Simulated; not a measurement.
## TiAg: relaxation of cell and atoms with PBEsol

The system is TiAg.

```
Ag Ti
1.0
     2.90381    0.00000    0.00000
     0.00000    2.90381    0.00000
     0.00000    0.00000    8.13270
Ag Ti
2 2
Direct
  0.50000 0.00000 0.62675
  0.00000 0.50000 0.37325
  0.50000 0.00000 0.11651
  0.00000 0.50000 0.88349
```

The cell comes from a database or a generator and needn't be the stable form of this composition.

| Item | Value |
| --- | --- |
| Program | unnamed code |
| Task | relaxation of cell and atoms |
| Functional | PBEsol |
| Potentials or basis | built-in PAW |
| Cutoff | 420 eV (not typed: the program's choice for these potentials) |
| k mesh | 9 × 9 × 4 |
| Occupations | fermi-dirac, width 0.05 eV |
| Spin | no spin polarisation |

| Quantity | Value |
| --- | --- |
| Relaxed volume | 16.61 Å³/atom |
| Relaxed cell | a = 2.865 Å, b = 2.865 Å, c = 8.096 Å, α = 90.00°, β = 90.00°, γ = 90.00° |
| Space group after relaxing (to 0.05 Å) | P4/nmm (No. 129) |
| Energy gained by relaxing | 6.8 meV/atom |
| Ionic steps | 4 |
| Pressure after relaxing | 0.0 GPa |
| Largest force after relaxing | 0.006 eV/Å |
| Band gap on the k mesh | none (metal or under the smearing width) |

Forces on the atoms (eV/Å):
```
Ag   0.000  0.000 -0.006
Ag   0.000  0.000  0.006
Ti   0.000  0.000 -0.003
Ti   0.000  0.000  0.003
```

Step by step:
```csv
step,energy change (eV),largest force (eV/Å),volume (Å³)
1,0.0000,0.1302,68.58
2,-0.0274,0.0089,66.57
3,-0.0276,0.0058,66.43
4,-0.0272,0.0058,66.43
```

Final structure:
```yaml
crystal:
  lattice:
    - [2.86452, 0.00000, 0.00000]
    - [0.00000, 2.86452, 0.00000]
    - [0.00000, 0.00000, 8.09632]
  atoms:
    - { symbol: Ag, position: [0.50000, 0.00000, 0.62760] }
    - { symbol: Ag, position: [0.00000, 0.50000, 0.37240] }
    - { symbol: Ti, position: [0.50000, 0.00000, 0.11579] }
    - { symbol: Ti, position: [0.00000, 0.50000, 0.88421] }
```

Levels at points of the mesh, in eV from the Fermi level:
```tsv
k point	band 28	band 29	band 30	band 31	band 32	band 33	band 34	band 35
(0.00, 0.00, 0.00)	-3.65	-3.56	-1.59	-1.13	0.15	1.24	1.24	1.53
(0.00, 0.00, -0.50)	-3.56	-2.47	-1.57	-0.79	0.13	0.56	1.29	1.29
```

Run time: 15 s on 2 threads of Arm Neoverse V2, with other jobs on the host, peak memory 0.41 GiB.

Caveat: the plane-wave basis is chosen anew once the cell has moved, so the energies of steps on either side of that aren't comparable; the PAW data sets come from PBE, with cores solved anew for the run's functional, which leaves a small shift of forces and pressure.
